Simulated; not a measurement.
# CeSiO4: what a change does to the field gradients

Base: a COD entry, its atoms then relaxed with PBE in this cell.

```
Ce Si O
1.0
    -3.47820    3.47820    3.09765
     3.47820   -3.47820    3.09765
     3.47820    3.47820   -3.09765
Ce Si O
2 2 8
Cartesian
  0.0000 3.4782 1.5488
  0.0000 0.0000 0.0000
  3.4782 0.0000 1.5488
  0.0000 0.0000 3.0976
  3.4782 2.2222 -1.0459
  4.7342 0.0000 0.5029
  0.0000 1.2560 2.0517
  2.2222 0.0000 0.5029
  3.4782 1.2560 2.5947
  1.2560 0.0000 4.1436
  3.4782 -1.2560 2.5947
  2.2222 3.4782 1.0459
```

Atom numbers follow the list; atoms alike are taken as one site, whose name carries the number of the first.

Level of theory: DFT, PBE, plane waves and PAW, scalar-relativistic, 420 eV cutoff, Γ-centred 5×5×5 k-points, Fermi–Dirac smearing 0.02 eV.

Task: Variant: atom 1 (Ce) moved by 0.05 Å along (0.000, 0.000, 0.050) Å. What happens to the gradients (10²¹ V/m²)?

Result: 

```csv
site,atoms,V_zz base,η base,V_zz variant,η variant
Ce1,1,-0.054,0.00,0.21,0.07
Ce2,2,-0.054,0.00,0.46,0.62
Si3,3,-1.81,0.00,-1.81,0.11
Si4,4,-1.81,0.00,-1.81,0.02
O5,"5, 7",4.19,0.54,4.13,0.55
O6,"6, 8",4.19,0.54,4.14,0.50
O9,"9, 11",4.19,0.54,4.27,0.57
O10,"10, 12",4.19,0.54,4.24,0.54
```

The largest change of V_zz along a kept axis is on O9, from 4.19 to 4.27. The whole tensor moves most on Ce2, by 0.43 along its most changed direction. In per cent, |V_zz| changes by 0 on Si, -1 to +2 on O (all sites that start above 0.5). On Ce2, Ce1 the largest principal value lies along another axis in the second run, so the two V_zz can't be compared directly. The number of symmetry-distinct sites goes from 3 to 8.

At this cell the PBE pressure is 7 GPa, so with PBE the cell would grow if it were relaxed. Without spin–orbit coupling the gradients at and beside Ce can be off by some per cent, at some sites by more.
For the variant: The atoms aren't relaxed after the move (largest force 0.8 eV/Å).

Run times: of two timed runs behind this (inputs of 12 atoms), the shorter needed 38 s of wall time and the longer 44 s, on one thread of Arm Neoverse V2. Launch command: `dft run input.yaml --threads 1 --pin off --max-ram 2560MiB --backend cpu --events-out ev --progress --plain --runs-dir out`. The hosts were shared, so the times are rough. The program was a development build.
